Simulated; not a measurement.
# ZrC: stiffness from strained cells

Aim: the elastic tensor from the stress of slightly strained cells, and the moduli that follow. Runs: reference run (LAPW and crystal datasets); at 10 GPa (LAPW). Companion runs by PAW are cited.

The COD entry's cell or inner coordinates are ideal or old and differ from later refinements, so a difference from it is no clean test against experiment.

Computed with an electronic-structure code (DFT r²SCAN, all-electron LAPW and all-electron PAW on datasets made for the crystal («crystal datasets»), scalar-relativistic unless said, unless a step's input says otherwise).

1 further run of the same task is left out (set aside as unsound or not needed). Runs told in other sessions of the task aren't counted.

## (1) Starting point

It takes space group Fm-3m (No. 225, cubic). The conventional cell has a = 4.712 Å, b = 4.712 Å, c = 4.712 Å, α = 90.00°, β = 90.00°, γ = 90.00°. Zr (site symmetry m-3m) is surrounded by 6 C at 2.36 Å. Around C (site symmetry m-3m) lie 6 Zr at 2.36 Å.

Structure file:

```
Zr C
1.0
     0.00000    2.35591    2.35591
     2.35591    0.00000    2.35591
     2.35591    2.35591    0.00000
Zr C
1 1
Direct
  0.50000 0.50000 0.50000
  0.00000 0.00000 0.00000
```

Cartesian axes are those of the input's lattice vectors. The structure goes back to a database entry.

## (2) Reference run, LAPW

input.yaml

```yaml
crystal:
  lattice:
    - [0.0, 2.35590606271, 2.35590606271]
    - [2.35590606271, 0.0, 2.35590606271]
    - [2.35590606271, 2.35590606271, 0.0]
  atoms:
    - { symbol: Zr, position: [0.5, 0.5, 0.5] }
    - { symbol: C, position: [0.0, 0.0, 0.0] }
kpoints:
  mp_grid: { grid: [16, 16, 16] }
scf:
  occupations: { method: fermi_dirac, width: 0.1 }
hamiltonian:
  xc: r2scan
  pseudopotentials: { kind: all_electron, lapw: { basis_error: 0.001 } }
elastic:
  mode: relaxed_ion
  stencil: two_point
  amplitude: 0.005
```

Run with:

```sh
> dft run input.yaml --threads 1 --pin off --max-ram 2560MiB --backend cpu --events-out ev --progress --plain --runs-dir out
```

## (3) Reference run, crystal datasets

input.yaml, as its differences from that of step 2:

```diff
@@ -14,3 +14,3 @@
   xc: r2scan
-  pseudopotentials: { kind: all_electron, lapw: { basis_error: 0.001 } }
+  pseudopotentials: { kind: all_electron, datasets: crystal }
 elastic:
```

## (4) At 10 GPa, LAPW

input.yaml

```yaml
crystal:
  lattice:
    - [0.0, 2.32430310004, 2.32430310004]
    - [2.32430310004, 0.0, 2.32430310004]
    - [2.32430310004, 2.32430310004, 0.0]
  atoms:
    - { symbol: Zr, position: [0.5, 0.5, 0.5] }
    - { symbol: C, position: [0.0, 0.0, 0.0] }
kpoints:
  mp_grid: { grid: [16, 16, 16] }
scf:
  occupations: { method: fermi_dirac, width: 0.1 }
hamiltonian:
  xc: r2scan
  pseudopotentials: { kind: all_electron, lapw: { basis_error: 0.001 } }
elastic:
  mode: relaxed_ion
  stencil: two_point
  amplitude: 0.005
```

(Steps that only read results are left out.)

Q: Predict the outcome of this session. Wanted: C11; C12; C44; bulk, shear and Young's modulus; Debye temperature from sound speeds; universal anisotropy index.

The runs gave:

| quantity | value |
| --- | --- |
| C11 (LAPW) | 471 GPa |
| C12 (LAPW) | 109 GPa |
| C44 (LAPW) | 166 GPa |
| bulk, shear and Young's modulus | 230, 171, 412 GPa |
| Debye temperature from sound speeds | 714 K |
| universal anisotropy index | 0.01 |

All eigenvalues are positive, so the crystal is mechanically stable; by LAPW K = 230 and G = 171 GPa, K/G = 1.34, on the brittle side of Pugh's rough line at 1.75, which was drawn for metals. Young's modulus runs from 400 to 430 GPa with direction. PAW's constants lie within 0.2 GPa of LAPW's. At 10 GPa K rises to 269 GPa. Cautions: responses of metals move with mesh and smearing.

Cost: 5 timed runs behind this (r2SCAN elastic-constant; inputs of 2 atoms) took 75 s to 5.4 min of wall time each (median 3.8 min), on one thread of Arm Neoverse V2. The hosts were shared with other jobs. The program was a development build.
